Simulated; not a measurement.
A calculation with the program of EuZn (native input, structure typed inline):

Contents of input.yaml:

```yaml
crystal:
  lattice:
    - [3.808, 0.0, 0.0]
    - [0.0, 3.808, 0.0]
    - [0.0, 0.0, 3.808]
  atoms:
    - { symbol: Eu, position: [0.0, 0.0, 0.0], spin: -0.51 }
    - { symbol: Zn, position: [0.5, 0.5, 0.5] }
hamiltonian:
  xc: pbesol
  pseudopotentials: { kind: paw }
  dispersion: d3bj
magnetization:
  spin_polarized: true
kpoints:
  mp_grid: { grid: [7, 7, 7] }
scf:
  occupations: { method: methfessel_paxton, width: 0.025 }
  n_extra_bands: 6
output:
  forces: true
  stress: true
  eigenvalues: true
  dos: { projected: true, de: 0.05, nscf_kmesh: { grid: [11, 11, 11] } }
  write_density: true
  write_potential: true
  elf: true
  volumetric_format: npy
```

Potentials or basis: built-in PAW.

Launch:

```bash
$ dft run input.yaml --threads 2 --pin off --max-ram 5120MiB --backend cpu --events-out ev --progress --plain --runs-dir out
```

**Question.** Write the same calculation in another form: ASE script, structure from a CIF.

**Answer.** As run:

Contents of run.py:

```python
import json

import ase.io
import numpy as np

import dft as az

atoms = ase.io.read("EuZn.cif")
atoms.info.pop("occupancy", None)
atoms.set_initial_magnetic_moments([-0.51, 0.0])

calculation = (
    az.Crystal.from_ase(atoms)
    .calculation()
    .kpoints(7, 7, 7)
    .functional("pbesol", dispersion="d3bj")
    .pseudopotentials(kind="paw")
    .spin("collinear")
    .scf(extra_bands=6)
    .occupations(method="methfessel_paxton", width=0.025)
    .density_of_states(energy_step=0.05, projected=True, nscf_kmesh=(11, 11, 11))
    .forces()
    .stress()
    .band_table(publish=True)
)
outcome = calculation.run(threads=2, events_out="events.jsonl")

report = outcome.report
for line in open("events.jsonl"):
    event = json.loads(line)
    if event["event"] == "scf_iter":
        d = event["data"]
        print(f"SCF {d['iter']:3d}  HF = {d['harris_foulkes_ev']:.6f} eV  dr2 = {d['dr2_ev']:.2e} eV")
    elif event["event"] in ("relax_step", "md_step"):
        d = event["data"]
        print(f"{event['event']} {d['step']:3d}  E = {d['lagrangian_ev']:.6f} eV")
np.set_printoptions(precision=5, suppress=True, linewidth=110)
print("converged:", report["converged"], "after", report["n_iterations"], "iterations")
print(f"free energy {report['free_energy_ev']:.6f} eV, Fermi level {report['fermi_energy_ev']:.4f} eV")
for key in ("band_edges_ev", "magnetization_mub", "site_moments_mub", "site_moments_nc_mub", "forces_ev_ang",
                "stress_gpa"):
    if report.get(key) is not None:
        print(key, np.array(report[key]), sep="\n")
```

The input EuZn.cif:

```cif
data_EuZn
_cell_length_a 3.80800000
_cell_length_b 3.80800000
_cell_length_c 3.80800000
_cell_angle_alpha 90.00000000
_cell_angle_beta 90.00000000
_cell_angle_gamma 90.00000000
_space_group_name_H-M_alt 'Pm-3m'
_space_group_name_Hall '-P 4 2 3'
_space_group_IT_number 221
loop_
_space_group_symop_operation_xyz
'x,y,z'
'-x,-y,-z'
'-y,x,z'
'y,-x,-z'
'-x,-y,z'
'x,y,-z'
'y,-x,z'
'-y,x,-z'
'x,-y,-z'
'-x,y,z'
'-y,-x,-z'
'y,x,z'
'-x,y,-z'
'x,-y,z'
'y,x,-z'
'-y,-x,z'
'z,x,y'
'-z,-x,-y'
'z,-y,x'
'-z,y,-x'
'z,-x,-y'
'-z,x,y'
'z,y,-x'
'-z,-y,x'
'-z,x,-y'
'z,-x,y'
'-z,-y,-x'
'z,y,x'
'-z,-x,y'
'z,x,-y'
'-z,y,x'
'z,-y,-x'
'y,z,x'
'-y,-z,-x'
'x,z,-y'
'-x,-z,y'
'-y,z,-x'
'y,-z,x'
'-x,z,y'
'x,-z,-y'
'-y,-z,x'
'y,z,-x'
'-x,-z,-y'
'x,z,y'
'y,-z,-x'
'-y,z,x'
'x,-z,y'
'-x,z,-y'
loop_
_atom_site_label
_atom_site_type_symbol
_atom_site_symmetry_multiplicity
_atom_site_Wyckoff_symbol
_atom_site_fract_x
_atom_site_fract_y
_atom_site_fract_z
_atom_site_occupancy
Eu1 Eu 1 a 0.0000000000 0.0000000000 0.0000000000 1
Zn1 Zn 1 b 0.5000000000 0.5000000000 0.5000000000 1
```

Potentials or basis: built-in PAW.

Run with:

```console
$ python run.py
```

Both were run:

|  | native input, structure typed inline | ASE script, structure from a CIF |
| --- | --- | --- |
| Pressure | -6.0 GPa | -6.0 GPa |
| Band gap on the k mesh | none (metal or under the smearing width) | none (metal or under the smearing width) |
| Net moment | -6.90 μB per cell | -6.90 μB per cell |
| Absolute moment | 6.92 μB per cell | 6.92 μB per cell |
| Site moments | Eu -6.75; Zn -0.00 μB | Eu -6.75; Zn -0.00 μB |
| Density of states at the Fermi level | 1.70 states/eV per cell | 1.70 states/eV per cell |

Keys that steer only the numerical path or the files written may differ.

Caveat: spin-orbit coupling is left out, which moves the levels of the heavy elements; without U or exact exchange the f levels are misplaced, which can close gaps and shift moments and volumes; pairwise dispersion overbinds metals, which lowers pressure and volume.

Of two timed runs behind this (inputs of 2 atoms), the shorter took 7 s of wall time and the longer 9.3 s, on 2 threads of Arm Neoverse V1. The hosts were shared, so the times are rough. The program was a development build.
